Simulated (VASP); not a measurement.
# Fe under changes of volume

One of the cells (12.415 Å³/atom); the others are scaled copies at fixed shape and fractional positions:

```
Fe
1.0
     2.43137    0.00000    0.00000
     1.20921    2.37429    0.00000
     0.00731   -0.00016    4.30139
Fe
2
Cartesian
  0.6124 0.5448 1.0753
  3.0355 1.8293 3.2260
```

This isn't the form of Fe at room conditions, which is bcc.

```yaml
Program: VASP 6.6.1
Functional: PBE
Potentials_or_basis: VASP PAW PBE potentials, release 64 (Fe)
Cutoff: 520 eV
k_mesh: 12 × 11 × 6
Occupations: fermi-dirac, width 0.05 eV
Spin: collinear spin, ferromagnetic start
Starting_moments: "[3.0, 3.0] μB"
```

```tsv
volume (Å³/atom)	energy over the lowest point (meV/atom)	pressure (GPa)	moment (μB per cell)	largest force (eV/Å)
11.442	8.27	6.1	4.75	0.065
11.685	1.61	2.6	4.86	0.068
11.929	0.00	-0.5	4.95	0.068
12.415	?	?	?	?
12.659	20.17	-7.9	5.21	0.062
12.902	33.91	-10.1	5.27	0.059
```

**Question.** What does the run at 12.415 Å³/atom give?

**Answer.** Energy over the lowest point 9.85 meV/atom; pressure -5.7 GPa; moment 5.14 μB per cell; largest force 0.066 eV/Å.

Worked out: A Birch-Murnaghan fit of order 3 (a polynomial in V^(-2/3)) to the other rows has its minimum at 11.89 Å³/atom with B0 = V·E''(V) = 146 GPa and B' = 4.2 at fixed shape and positions, which overstates the stiffness. It gives 9.67 meV/atom at 12.415 Å³/atom, against the run's 9.85, and -dE/dV = -5.8 GPa, against -5.7. A parabola through the other rows of the moment, of slope 0.326 μB per Å³/atom there, gives 5.13 μB, against the run's 5.14.

Energies are extrapolated to zero smearing.

Timing: 6 timed runs behind this (PBE equation of state; inputs of 2 atoms) took 3.5 to 5.2 min of wall time each (median 4.7 min), on one MPI rank of Intel Xeon Platinum 8559C (Emerald Rapids). Launch command: `mpirun -np 1 vasp_std > vasp.out`. The hosts were shared, so the times are rough.
